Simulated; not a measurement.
# Carriers in AlN (P6_3mc)

```xyz
4
Lattice="3.1067 0.0000 0.0000 -1.5533 2.6905 0.0000 0.0000 0.0000 4.9785" Properties=species:S:1:pos:R:3 pbc="T T T"
Al    0.0000    1.7937   -0.0040
Al    1.5533    0.8968    2.4853
N     0.0000    1.7937    1.8958
N     1.5533    0.8968    4.3851
```

Unless marked otherwise, the numbers come from r²SCAN, all-electron LAPW, scalar-relativistic. k mesh 8×8×6, fixed occupations, basis error target 1 meV/atom. The cell was relaxed by PAW under this functional.

Extrema are searched on a 12×12×8 mesh and refined by Newton steps; masses come from band slopes 0.005 Å⁻¹ away, 1/m* = (1/ħ²) d²E/dk², negative for holes (the finite step makes the lightest masses up to about 3 % heavy). k is in units of the reciprocal vectors.

Where are the band edges, and is the gap direct?

The valence maximum lies at Gamma (0.000, 0.000, 0.000) and the conduction minimum at Gamma (0.000, 0.000, 0.000), so the generalised Kohn-Sham gap of 4.906 eV is direct. A further conduction extremum at (0.000, -0.500, 0.333) lies 0.734 eV from the edge (6 equivalent points). A further conduction extremum at K (0.333, 0.333, 0.000) lies 0.790 eV from the edge (2 equivalent points).

What are the electron masses at the edge?

The principal masses are 0.299, 0.311, 0.311 mₑ. One valley has a density-of-states mass (m₁m₂m₃)^(1/3) = 0.307; the direction-averaged conductivity mass 3/Σ(1/mᵢ) is 0.307 mₑ.

What are the hole masses at the edge?

The principal masses are 0.252, 4.35, 4.35 mₑ. One valley has a density-of-states mass (m₁m₂m₃)^(1/3) = 1.68; the direction-averaged conductivity mass 3/Σ(1/mᵢ) is 0.678 mₑ.

Along the Cartesian direction y the conduction slope is 0.1224 eV·Å one step out. What is it four steps out, and what does that say?

0.4885 eV·Å, 3.990 times the first; a parabola would give 4, so the band is nearly parabolic here.

What electronic dielectric constant and refractive index follow from the same bands (independent particles)?

ε∞ = (4.12, 4.12, 4.29), so n ≈ √ε∞ = 2.04 (mean over directions) well under the gap and the normal reflectivity is ((n − 1)/(n + 1))² = 0.118. Local fields, left out here, lower ε∞ by several per cent.

What gap does PAW give in the same cell?

4.880 eV, -26 meV from the LAPW value.

Cells strained by ±0.5 % (all lengths, zz alone, equal engineering shears γ in yz, zx, xy; ions relaxed) give deformation potentials. How do the edge levels move, in eV per unit strain against the centre of the top valence set?

| point | k | side | bands | level (eV) | d/dlnV | d/dε_zz | d/dγ | split/ε_zz | split/γ |
| --- | --- | --- | --- | --- | --- | --- | --- | --- | --- |
| Gamma | 0.00 0.00 0.00 | valence | 1 | 0.000 | 0.00 | 0.00 | 0.00* | – | – |
| Gamma | 0.00 0.00 0.00 | conduction | 1 | 4.906 | -9.16 | -3.88 | 0.02* | – | – |
| general | 0.50 -0.50 -0.33 | conduction | 1 | 5.641 | -3.18 | -1.56 | -1.59 | – | – |
| general | 0.00 0.50 -0.33 | conduction | 1 | 5.641 | -3.18 | -1.56 | 0.02 | – | – |
| general | 0.50 0.00 -0.33 | conduction | 1 | 5.641 | -3.18 | -1.56 | 1.63 | – | – |
| K | -0.67 0.33 0.00 | conduction | 1 | 5.696 | -0.71 | -0.55 | 0.02 | – | – |
| A | 0.00 0.00 -0.50 | conduction | 2 | 7.248 | -9.11 | 0.03 | 0.02 | 0.00 | 0.21 |
| M | -0.50 0.00 0.00 | valence | 1 | -0.712 | 0.43 | 6.97 | 5.35 | – | – |
| M | -0.50 0.50 0.00 | valence | 1 | -0.712 | 0.43 | 6.97 | -5.29 | – | – |
| M | 0.00 -0.50 0.00 | valence | 1 | -0.712 | 0.43 | 6.97 | 0.03 | – | – |
| L | -0.50 0.00 -0.50 | conduction | 2 | 6.004 | -3.63 | -1.16 | 1.36 | 0.00 | 9.36 |
| L | -0.50 0.50 -0.50 | conduction | 2 | 6.004 | -3.63 | -1.16 | -1.31 | 0.00 | 2.51 |
| L | 0.00 -0.50 -0.50 | conduction | 2 | 6.004 | -3.63 | -1.16 | 0.02 | 0.00 | 6.85 |

Sets with another level within 0.15 eV are left out, since it mixes in under strain; the reference set stays in any case. Entries marked * vanish by symmetry to first order; what they show is the residue of the finite step. These cells use a basis error target of 0.5 meV/atom.

Caveats: semilocal gaps are low, and what follows the gap (onsets, screening, light masses) shifts with it; the frozen-core PAW files of the compared runs were fitted under PBE, their cores solved anew for this functional.

Time and hardware: 10 timed runs behind this (inputs of 4 atoms) needed 3.3 s to 3.8 min of wall time each (median 53 s), on 2 threads of AMD EPYC 7R43 (Zen 3). Of these: r2SCAN band structure, 49 s. Launch command: `dft run input.yaml --threads 2 --pin off --max-ram 6144MiB --backend cpu --events-out ev --progress --plain --runs-dir out`. The hosts were shared with other jobs. The program was a development build.
